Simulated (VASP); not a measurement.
Here is a VASP 6.6.1 calculation.

File INCAR:

```
ALGO = Normal
EDIFF = 1E-6
EDIFFG = -0.01
ENCUT = 600
GGA = PE
IBRION = 2
ISIF = 3
ISMEAR = 0
KPAR = 2
LASPH = True
LATTICE_CONSTRAINTS = .TRUE. .TRUE. .FALSE.
LCHARG = False
LREAL = False
LWAVE = False
NELM = 80
NSW = 90
PREC = Accurate
SIGMA = 0.03
```

Contents of KPOINTS:

```
k-points
0
Gamma
  9 9 1
```

File POSCAR:

```
Bi2Te3
1.0
    4.3860000000      0.0000000000      0.0000000000
   -2.1930000000      3.7983874200      0.0000000000
    0.0000000000      0.0000000000     25.5530903300
Te Bi
3 2
Direct
    0.0000000000      0.0000000000      0.3522078900
    0.6666666700      0.3333333300      0.5000000000
    0.3333333300      0.6666666700      0.6477921100
    0.3333333300      0.6666666700      0.4204349300
    0.0000000000      0.0000000000      0.5795650700
```

Potentials or basis: VASP PAW PBE potentials, release 64 (Te, Bi_d).

Run with:

```sh
$ cat potpaw_PBE.64/Te/POTCAR potpaw_PBE.64/Bi_d/POTCAR > POTCAR
$ mpirun -np 2 vasp_std > vasp.out
```

Task: What does it give for the band gap on the k mesh?

Result: 0.93 eV, indirect (least direct gap 1.21 eV).

Task: Estimate the space group after relaxing (to 0.05 Å).

Result: P-3m1 (No. 164).

Task: Predict the relaxed volume.

Result: 86.93 Å³/atom.

Task: What does it give for the relaxed cell?

Result: a = 4.432 Å, b = 4.432 Å, c = 25.553 Å, α = 90.00°, β = 90.00°, γ = 120.00°.

Final structure:
```
Te Bi
1.0
     4.43187    0.00000    0.00000
    -2.21593    3.83811    0.00000
     0.00000    0.00000   25.55309
Te Bi
3 2
Direct
  0.00000 0.00000 0.35192
  0.66667 0.33333 0.50000
  0.33333 0.66667 0.64808
  0.33333 0.66667 0.41917
  0.00000 0.00000 0.58083
```

Caveat: spin-orbit coupling is left out, which as a rule narrows the gap of such compounds by several tenths of an eV; without dispersion, layers of such crystals drift apart on relaxing, which shifts levels and gaps; volumes and pressures include the vacuum. PBE usually gives volumes a little too large and moduli too small.

The PBE cell relaxation behind this (5 atoms in its input) took 15 min on 2 MPI ranks of Intel Xeon Platinum 8259CL (Skylake/Cascade Lake). The host was shared with other jobs.
